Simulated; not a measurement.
**ZrB₂: a line through a two-coordinate scan**

One line of a two-coordinate grid on ZrB₂ (P6/mmm, No. 191; 3 atoms in the cell): volume per atom is varied, at c/a of the conventional cell = 1.046.

Program: an electronic-structure code. Level of theory: DFT PBEsol, scalar-relativistic, plane waves, PAW. These are calculated values, not measurements.

17 further runs of the same task are left out: 1 that didn't finish, 16 set aside as unsound or not needed.

## Step 1: The starting structure

Symmetry: P6/mmm, No. 191, hexagonal system. Conventional cell: a = 3.155 Å, b = 3.155 Å, c = 3.507 Å, α = 90.00°, β = 90.00°, γ = 120.00°. Zr (site symmetry 6/mmm) has 12 B at 2.53 Å as nearest neighbours. B (site symmetry -6m2) has 3 B at 1.82 Å and 6 Zr at 2.53 Å as nearest neighbours.

Coordinates:

```
CELL_PARAMETERS angstrom
3.15484 0.00000 0.00000
-1.57742 2.73217 0.00000
0.00000 0.00000 3.50674
ATOMIC_POSITIONS crystal
Zr 0.00000 0.00000 0.00000
B 0.33333 0.66667 0.50000
B 0.66667 0.33333 0.50000
```

It is the result of an earlier relaxation at this level (volume 10.08 Å³/atom; gap on the mesh: none (metal)).

## Step 2: What is varied

The energy is mapped over volume and the cell's shape.

The axes are (1) volume per atom: 7 values from 8.866 to 11.285 Å³; (2) c/a of the conventional cell: 7 values from 0.927 to 1.333.

Nothing else is relaxed (symmetry fixes all fractional coordinates). Energies count from the relaxed crystal. Points are written as (first, second).

## Step 3: Grid point (8.866 Å³, 1.046)

Contents of input.yaml:

```yaml
crystal:
  lattice:
    - [3.0849517981, 0.0, 0.0]
    - [-1.542475899, 2.6716466265, 0.0]
    - [0.0, 0.0, 3.2271680759]
  atoms:
    - { symbol: Zr, position: [0.0, 0.0, 0.0] }
    - { symbol: B, position: [0.3333333333, 0.6666666667, 0.5] }
    - { symbol: B, position: [0.6666666667, 0.3333333333, 0.5] }
basis:
  ecutwfc: 520.0
kpoints:
  mp_grid: { grid: [18, 18, 12] }
hamiltonian:
  xc: pbesol
scf:
  occupations: { method: gaussian, width: 0.15 }
output:
  forces: true
  stress: true
  eigenvalues: true
```

Launch:

```console
dft run input.yaml --threads 1 --pin off --max-ram 2048MiB --backend cpu --events-out ev --progress --plain --runs-dir out
```

Log, shortened:

```text
Warning: RAYON_NUM_THREADS=1 ignored (pool sized by the plan → 1); use --threads N
[...]
Pseudopotentials: kind: paw
Pseudopotential: Zr, paw, valence charge 12, recommended cutoff 420 eV (normal), Zr.paw
Pseudopotential: B, paw, valence charge 3, recommended cutoff 420 eV (normal), B.paw
Functional definition: PBEsol
[...]
Crystal: 3 atoms, lattice volume = 26.598 Å³
Basis set: ecut = 520 eV, 721 PW (Γ), exchange–correlation on 48×48×50 points (8 copies of the dense FFT grid, shifted against one another)
Bands: 13, of which v1, the nominal top of the filled ones, is band 9 counted from 1 (8 counted from 0)
Symmetry: 24 space group operations
Space group: P6/mmm (ITA 191), of the structure as read, at distance tolerance 3.0e-5 Å
k-points: 259 of 3888
[...]
SCF iter   1: F=—  HF=-4436.739821 eV  |F-HF|=—  |Δ(HF+E_count)|=         —  Δρ=4.98e-3  dr2=9.41e-3  ethr=1.77e-3  ⟨swp⟩=5.0  Hψ=17466  notcnv=0
[...]
SCF iter   6: F=-4436.736347 eV  HF=-4436.736347 eV  |F-HF|=4.36e-9  |Δ(HF+E_count)|=   5.37e-8  Δρ=4.04e-6  dr2=5.45e-9  ethr=5.56e-10  ⟨swp⟩=4.2  Hψ=11090  notcnv=0
[...]
SCF converged after 6 iterations
Free energy (F): -4436.736347 eV
[...]
E sigma→0 (E₀):  -4436.735093 eV
Entropy (-TS):   -0.002508 eV (-0.836 meV/atom)
Fermi energy:    18.195105 eV
[...]
--- Forces (eV/Å), atoms counted from 1 ---
  atom   1  Zr    -0.00000000     0.00000000     0.00000000
  atom   2  B      0.00000000     0.00000000     0.00000000
  atom   3  B     -0.00000000    -0.00000000     0.00000000
[...]
--- Stress (GPa, compression-positive) ---
       33.156838      -0.000000      -0.000000
       -0.000000      33.156838      -0.000000
        0.000000      -0.000000      56.180263
  P = ⅓ Tr σ = 40.8313 GPa (408.313 kbar)
--- Band table (eV; the first three rows and the last of 259) ---
  k-point 0: bands = ["-29.7427", "-7.9781", "-7.3660", "-7.3660", "4.9849", "14.7887", "14.7887", "15.3512", "16.5702", "22.2899", "22.2899", "23.1255", "23.5498"]
[...]
```

It took 6.8 s on 1 thread of Arm Neoverse V1, shared host; peak memory 0.39 GiB.

On the map this point reads 163 meV/atom.

## Step 4: Point (9.269 Å³, 1.046)

Edit input.yaml of step 3 so:

```diff
@@ -2,5 +2,5 @@
   lattice:
-    - [3.0849517981, 0.0, 0.0]
-    - [-1.542475899, 2.6716466265, 0.0]
-    - [0.0, 0.0, 3.2271680759]
+    - [3.131002644, 0.0, 0.0]
+    - [-1.565501322, 2.711527829, 0.0]
+    - [0.0, 0.0, 3.2753418659]
   atoms:
@@ -21 +21,5 @@
   eigenvalues: true
+  write_density: true
+  write_potential: true
+  elf: true
+  volumetric_format: npy
```

Launch:

```console
dft run input.yaml --threads 1 --pin off --max-ram 2048MiB --backend cpu --events-out ev --progress --plain --runs-dir out
```

Log, shortened:

```text
Warning: RAYON_NUM_THREADS=1 ignored (pool sized by the plan → 1); use --threads N
[...]
[... 4 set-up lines as earlier in the session ...]
[...]
Crystal: 3 atoms, lattice volume = 27.807 Å³
Basis set: ecut = 520 eV, 751 PW (Γ), exchange–correlation on 48×48×50 points (8 copies of the dense FFT grid, shifted against one another)
Bands: 13, of which v1, the nominal top of the filled ones, is band 9 counted from 1 (8 counted from 0)
[... 2 set-up lines as earlier in the session ...]
k-points: 259 of 3888
[...]
SCF iter   1: F=—  HF=-4436.983173 eV  |F-HF|=—  |Δ(HF+E_count)|=         —  Δρ=4.95e-3  dr2=9.90e-3  ethr=1.77e-3  ⟨swp⟩=4.9  Hψ=17169  notcnv=0
[...]
SCF iter   6: F=-4436.979733 eV  HF=-4436.979733 eV  |F-HF|=1.45e-9  |Δ(HF+E_count)|=   4.41e-8  Δρ=3.39e-6  dr2=2.18e-9  ethr=5.56e-10  ⟨swp⟩=8.0  Hψ=18469  notcnv=0
[...]
SCF converged after 6 iterations
Free energy (F): -4436.979733 eV
[...]
E sigma→0 (E₀):  -4436.978409 eV
Entropy (-TS):   -0.002647 eV (-0.882 meV/atom)
Fermi energy:    17.406585 eV
[...]
--- Forces (eV/Å), atoms counted from 1 ---
  atom   1  Zr    -0.00000000    -0.00000000     0.00000000
  atom   2  B      0.00000000    -0.00000000     0.00000000
  atom   3  B     -0.00000000     0.00000000     0.00000000
[...]
--- Stress (GPa, compression-positive) ---
       16.893156       0.000000       0.000000
       -0.000000      16.893156       0.000000
        0.000000       0.000000      38.914604
  P = ⅓ Tr σ = 24.2336 GPa (242.336 kbar)
--- Band table (eV; the first three rows and the last of 259) ---
  k-point 0: bands = ["-30.6760", "-8.8916", "-8.3492", "-8.3492", "4.3606", "14.1080", "14.1080", "14.6809", "15.7092", "21.2704", "21.2704", "22.0524", "22.5517"]
[...]
```

It took 11 s on 1 thread of Arm Neoverse V1, shared host; peak memory 0.38 GiB.

Density in a lattice plane of the grid's cell (edges 3.13 and 3.13 Å, at 0.500 of the third edge), which holds B.

Ten even steps from '0' (0.19 e/Å³) to '9' (0.80 e/Å³):
```
000012346789987543210000
001123467899986542110000
011234678999986532111000
122346788888876532211111
234567876567876543222122
445788743357876544333333
567887533468987655444445
788997545689987766666666
899998777999988877777788
999998889999999998889999
888777777888999977789999
766666666778998654579988
554444455678986433578876
433333344567875334788754
222122234567876567876543
111111223567888888764322
000011123568999987643211
000001124568999876432110
000001234578998764321000
000011235678987653211000
```
Columns run along the first of these edges and rows up along the second, over one cell in 24 and 20 even steps from the bottom left corner. Atoms in the plane (fractional): B at (0.33, 0.67), B at (0.67, 0.33).

ELF in the same plane.

Values, 12 rows by 12 columns:
```
0.20 0.28 0.43 0.59 0.70 0.75 0.76 0.71 0.60 0.43 0.28 0.21
0.32 0.43 0.53 0.54 0.45 0.41 0.48 0.56 0.55 0.43 0.32 0.28
0.51 0.59 0.54 0.27 0.06 0.05 0.27 0.54 0.59 0.51 0.43 0.43
0.70 0.70 0.45 0.06 0.01 0.10 0.47 0.70 0.69 0.59 0.55 0.60
0.81 0.75 0.41 0.05 0.10 0.42 0.76 0.80 0.70 0.54 0.56 0.71
0.85 0.76 0.48 0.27 0.47 0.76 0.85 0.76 0.47 0.27 0.48 0.76
0.81 0.71 0.56 0.54 0.70 0.80 0.76 0.42 0.10 0.05 0.41 0.75
0.70 0.60 0.55 0.59 0.69 0.70 0.47 0.10 0.01 0.06 0.45 0.70
0.51 0.43 0.43 0.51 0.59 0.54 0.27 0.05 0.06 0.27 0.54 0.59
0.32 0.28 0.32 0.43 0.55 0.56 0.48 0.41 0.45 0.54 0.53 0.43
0.20 0.21 0.28 0.43 0.60 0.71 0.76 0.75 0.70 0.59 0.43 0.28
0.16 0.20 0.32 0.51 0.70 0.81 0.85 0.81 0.70 0.51 0.32 0.20
```
Columns run along the first of these edges and rows up along the second, over one cell in 12 and 12 even steps from the bottom left corner. Atoms in the plane (fractional): B at (0.33, 0.67), B at (0.67, 0.33).

Both are smooth fields of the valence electrons: close to the nuclei they are not physical.

The highest ELF values outside the cores: 0.85 on the B–B line, 0.9 Å from B; 0.71 beside B, off the lines to its neighbours, 0.9 Å from B.

Energy on the map's scale: 82 meV/atom.

## Step 5: Point (9.672 Å³, 1.046)

Edit input.yaml of step 4 so:

```diff
@@ -2,5 +2,5 @@
   lattice:
-    - [3.131002644, 0.0, 0.0]
-    - [-1.565501322, 2.711527829, 0.0]
-    - [0.0, 0.0, 3.2753418659]
+    - [3.1757372971, 0.0, 0.0]
+    - [-1.5878686486, 2.750269175, 0.0]
+    - [0.0, 0.0, 3.3221387865]
   atoms:
@@ -21,5 +21 @@
   eigenvalues: true
-  write_density: true
-  write_potential: true
-  elf: true
-  volumetric_format: npy
```

Launch:

```console
dft run input.yaml --threads 1 --pin off --max-ram 2048MiB --backend cpu --events-out ev --progress --plain --runs-dir out
```

Log, shortened:

```text
Warning: RAYON_NUM_THREADS=1 ignored (pool sized by the plan → 1); use --threads N
[...]
[... 4 set-up lines as earlier in the session ...]
[...]
Crystal: 3 atoms, lattice volume = 29.016 Å³
Basis set: ecut = 520 eV, 787 PW (Γ), exchange–correlation on 48×48×50 points (8 copies of the dense FFT grid, shifted against one another)
Bands: 13, of which v1, the nominal top of the filled ones, is band 9 counted from 1 (8 counted from 0)
[... 1 set-up line as earlier in the session ...]
Space group: P6/mmm (ITA 191), of the structure as read, at distance tolerance 3.1e-5 Å
k-points: 259 of 3888
[...]
SCF iter   1: F=—  HF=-4437.113130 eV  |F-HF|=—  |Δ(HF+E_count)|=         —  Δρ=5.00e-3  dr2=1.10e-2  ethr=1.77e-3  ⟨swp⟩=4.9  Hψ=16683  notcnv=0
[...]
SCF iter   6: F=-4437.109655 eV  HF=-4437.109655 eV  |F-HF|=4.51e-10  |Δ(HF+E_count)|=   1.33e-8  Δρ=2.19e-6  dr2=6.74e-10  ethr=2.40e-10  ⟨swp⟩=2.0  Hψ=11304  notcnv=0
[...]
SCF converged after 6 iterations
Free energy (F): -4437.109655 eV
[...]
E sigma→0 (E₀):  -4437.108260 eV
Entropy (-TS):   -0.002790 eV (-0.930 meV/atom)
Fermi energy:    16.674021 eV
[...]
--- Forces (eV/Å), atoms counted from 1 ---
  atom   1  Zr     0.00000000    -0.00000000     0.00000000
  atom   2  B     -0.00000000     0.00000000    -0.00000000
  atom   3  B      0.00000000    -0.00000000     0.00000000
[...]
--- Stress (GPa, compression-positive) ---
        3.591702      -0.000000      -0.000000
       -0.000000       3.591702      -0.000000
       -0.000000      -0.000000      24.772477
  P = ⅓ Tr σ = 10.6520 GPa (106.520 kbar)
--- Band table (eV; the first three rows and the last of 259) ---
  k-point 0: bands = ["-31.5513", "-9.7469", "-9.2638", "-9.2638", "3.7979", "13.4771", "13.4771", "14.0587", "14.9214", "20.3260", "20.3260", "21.0463", "21.6293"]
[...]
```

Run time: 7.9 s. Hardware: 1 thread of Arm Neoverse V1, shared host; peak memory 0.4 GiB.

That is 38 meV/atom from the zero.

## Step 6: Point (10.076 Å³, 1.046)

Edit input.yaml of step 5 so:

```diff
@@ -2,5 +2,5 @@
   lattice:
-    - [3.1757372971, 0.0, 0.0]
-    - [-1.5878686486, 2.750269175, 0.0]
-    - [0.0, 0.0, 3.3221387865]
+    - [3.2193010116, 0.0, 0.0]
+    - [-1.6096505058, 2.7879964585, 0.0]
+    - [0.0, 0.0, 3.3677107883]
   atoms:
```

Launch:

```console
dft run input.yaml --threads 1 --pin off --max-ram 2048MiB --backend cpu --events-out ev --progress --plain --runs-dir out
```

Log, shortened:

```text
Warning: RAYON_NUM_THREADS=1 ignored (pool sized by the plan → 1); use --threads N
[...]
[... 4 set-up lines as earlier in the session ...]
[...]
Crystal: 3 atoms, lattice volume = 30.227 Å³
Basis set: ecut = 520 eV, 787 PW (Γ), exchange–correlation on 48×48×54 points (8 copies of the dense FFT grid, shifted against one another)
Bands: 13, of which v1, the nominal top of the filled ones, is band 9 counted from 1 (8 counted from 0)
[... 2 set-up lines as earlier in the session ...]
k-points: 259 of 3888
[...]
SCF iter   1: F=—  HF=-4437.150469 eV  |F-HF|=—  |Δ(HF+E_count)|=         —  Δρ=5.14e-3  dr2=1.26e-2  ethr=1.77e-3  ⟨swp⟩=4.9  Hψ=16364  notcnv=0
[...]
SCF iter   6: F=-4437.146619 eV  HF=-4437.146619 eV  |F-HF|=5.44e-10  |Δ(HF+E_count)|=   1.91e-8  Δρ=2.49e-6  dr2=8.43e-10  ethr=3.54e-10  ⟨swp⟩=2.1  Hψ=11454  notcnv=0
[...]
SCF converged after 6 iterations
Free energy (F): -4437.146619 eV
[...]
E sigma→0 (E₀):  -4437.145151 eV
Entropy (-TS):   -0.002936 eV (-0.979 meV/atom)
Fermi energy:    15.990444 eV
[...]
--- Forces (eV/Å), atoms counted from 1 ---
  atom   1  Zr     0.00000000    -0.00000000     0.00000000
  atom   2  B      0.00000000    -0.00000000    -0.00000000
  atom   3  B     -0.00000000     0.00000000     0.00000000
[...]
--- Stress (GPa, compression-positive) ---
       -7.320094       0.000000      -0.000000
        0.000000      -7.320094      -0.000000
       -0.000000      -0.000000      13.140883
  P = ⅓ Tr σ = -0.4998 GPa (-4.998 kbar)
--- Band table (eV; the first three rows and the last of 259) ---
  k-point 0: bands = ["-32.3746", "-10.5503", "-10.1182", "-10.1182", "3.2875", "12.8900", "12.8900", "13.4785", "14.1969", "19.4472", "19.4472", "20.0994", "20.7728"]
[...]
```

It took 8 s on 1 thread of Arm Neoverse V1, shared host; peak memory 0.4 GiB.

Energy on the map's scale: 26 meV/atom.

## Step 7: Grid point (11.285 Å³, 1.046)

Edit input.yaml of step 6 so:

```diff
@@ -2,5 +2,5 @@
   lattice:
-    - [3.2193010116, 0.0, 0.0]
-    - [-1.6096505058, 2.7879964585, 0.0]
-    - [0.0, 0.0, 3.3677107883]
+    - [3.3432818819, 0.0, 0.0]
+    - [-1.671640941, 2.8953670417, 0.0]
+    - [0.0, 0.0, 3.4974071767]
   atoms:
@@ -21 +21,5 @@
   eigenvalues: true
+  write_density: true
+  write_potential: true
+  elf: true
+  volumetric_format: npy
```

Launch:

```console
dft run input.yaml --threads 1 --pin off --max-ram 2048MiB --backend cpu --events-out ev --progress --plain --runs-dir out
```

Log, shortened:

```text
Warning: RAYON_NUM_THREADS=1 ignored (pool sized by the plan → 1); use --threads N
[...]
[... 4 set-up lines as earlier in the session ...]
[...]
Crystal: 3 atoms, lattice volume = 33.855 Å³
Basis set: ecut = 520 eV, 913 PW (Γ), exchange–correlation on 50×50×54 points (8 copies of the dense FFT grid, shifted against one another)
Bands: 13, of which v1, the nominal top of the filled ones, is band 9 counted from 1 (8 counted from 0)
[... 1 set-up line as earlier in the session ...]
Space group: P6/mmm (ITA 191), of the structure as read, at distance tolerance 3.2e-5 Å
k-points: 259 of 3888
[...]
SCF iter   1: F=—  HF=-4436.856798 eV  |F-HF|=—  |Δ(HF+E_count)|=         —  Δρ=5.52e-3  dr2=1.81e-2  ethr=1.77e-3  ⟨swp⟩=4.7  Hψ=16129  notcnv=0
[...]
SCF iter   6: F=-4436.851446 eV  HF=-4436.851446 eV  |F-HF|=2.10e-9  |Δ(HF+E_count)|=   1.84e-8  Δρ=3.20e-6  dr2=3.09e-9  ethr=2.54e-10  ⟨swp⟩=5.1  Hψ=18506  notcnv=0
[...]
SCF converged after 6 iterations
Free energy (F): -4436.851446 eV
[...]
E sigma→0 (E₀):  -4436.849755 eV
Entropy (-TS):   -0.003382 eV (-1.127 meV/atom)
Fermi energy:    14.192099 eV
[...]
--- Forces (eV/Å), atoms counted from 1 ---
  atom   1  Zr     0.00000000     0.00000000     0.00000000
  atom   2  B     -0.00000000    -0.00000000     0.00000000
  atom   3  B      0.00000000     0.00000000     0.00000000
[...]
--- Stress (GPa, compression-positive) ---
      -29.588947      -0.000000       0.000000
       -0.000000     -29.588947       0.000000
        0.000000       0.000000     -10.814861
  P = ⅓ Tr σ = -23.3309 GPa (-233.309 kbar)
--- Band table (eV; the first three rows and the last of 259) ---
  k-point 0: bands = ["-34.5663", "-12.6866", "-12.3685", "-12.3685", "2.0102", "11.3532", "11.3532", "11.9526", "12.3400", "17.1473", "17.1473", "17.5711", "18.3840"]
[...]
```

It took 12 s on 1 thread of Arm Neoverse V1, shared host; peak memory 0.4 GiB.

Density in a lattice plane of the grid's cell (edges 3.34 and 3.34 Å, at 0.500 of the third edge), which holds B.

Ten even steps from ' ' (0.14 e/Å³) to '@' (0.69 e/Å³):
```
        ..::--==++##%%%%%%%%**++==::::..        
      ..::--==++##%%@@@@@@%%**++--::....        
  ....::--==++##%%@@@@@@@@%%**++--::....        
....::--==**##%%%%%%%%@@%%%%**++--::::..........
::----++**##%%##******%%%%%%**++----::::......::
--==++**%%%%##++----++%%%%%%**++==----::::::::--
++**##%%@@%%**::::==##@@@@%%**++++==============
**##%%@@@@%%**==++##@@@@@@%%##******++++++++****
##%%@@@@@@%%%%##%%@@@@@@%%%%%%##################
%%%%%%@@@@%%%%%%%%@@@@%%%%%%@@@@%%%%%%%%@@@@%%%%
####################%%%%%%@@@@@@%%##%%%%@@@@@@%%
******++++++++******##%%@@@@@@##++==**%%@@@@%%##
++==============++++**%%@@@@##==::::**%%@@%%##**
----::::::::----==++**%%%%%%++----++##%%%%**++==
::::......::::----++**%%%%%%******##%%##**++----
............::::--++**%%%%@@%%%%%%%%##**==--::..
          ....::--++**%%@@@@@@@@%%##++==--::....
          ....::--++**%%@@@@@@%%##++==--::..    
          ..::::==++**%%%%%%%%##++==--::..      
          ..::--==**##%%%%%%##**==--::..        
```
Columns run along the first of these edges and rows up along the second, over one cell in 24 and 20 even steps from the bottom left corner. Atoms in the plane (fractional): B at (0.33, 0.67), B at (0.67, 0.33).

ELF in the same plane.

Ten even steps from '0' (0.01) to '9' (0.85):
```
222345678999999876543222
223456678888888765433222
334566666666667665443333
455666543323456665544334
566765310001356766554445
777763100001467777665566
888752000013688887766677
998752000136899987766788
999753112478999876556789
999754345789998754345799
998765567899987421135799
988766778999863100025789
877666778888631000025788
766556677776410000136777
554445566765310001356766
443344556665432334566655
333334456676666666666543
222233456788888887665432
222234567899999987654322
222234578899999887543222
```
Columns run along the first of these edges and rows up along the second, over one cell in 24 and 20 even steps from the bottom left corner. Atoms in the plane (fractional): B at (0.33, 0.67), B at (0.67, 0.33).

Both are smooth fields of the valence electrons: close to the nuclei they are not physical.

The highest ELF values outside the cores: 0.85 on the B–B line, 1.0 Å from B; 0.71 beside B, off the lines to its neighbours, 1.0 Å from B.

Energy on the map's scale: 125 meV/atom.

## Step 8: Results

| volume per atom (Å³) | step | energy (meV/atom) | slope (meV/atom per Å³) | pressure (GPa) |
| --- | --- | --- | --- | --- |
| 8.866 | 3 | 163 | −255 | 41 |
| 9.269 | 4 | 82 | −151 | 24 |
| 9.672 | 5 | 38 | −66 | 11 |
| 10.076 | 6 | 26 | 3 | 0 |
| 10.479 | – | 39 | 60 | −10 |
| 10.882 | – | 73 | 107 | −17 |
| 11.285 | 7 | 125 | 146 | −23 |

Energies count from the relaxed crystal. Rows without a step come from runs not printed here or follow by symmetry. Slopes come from the forces (and the stress, where the cell changes), not from differences of energies.

What this shows: The lowest point of the line is at 10.076 Å³, 26 meV/atom from the zero. Energies and slopes round the minimum, fitted together, put the minimum at 10.0553 Å³, with a curvature of about 160 meV/atom per (Å³)². V·d²E/dV² there is about 250 GPa, a bulk modulus under this line's constraint. The highest point computed, at 8.866 Å³, lies 137 meV/atom above the lowest. This is one cut through a surface in two coordinates; the map's lowest point lies off it.
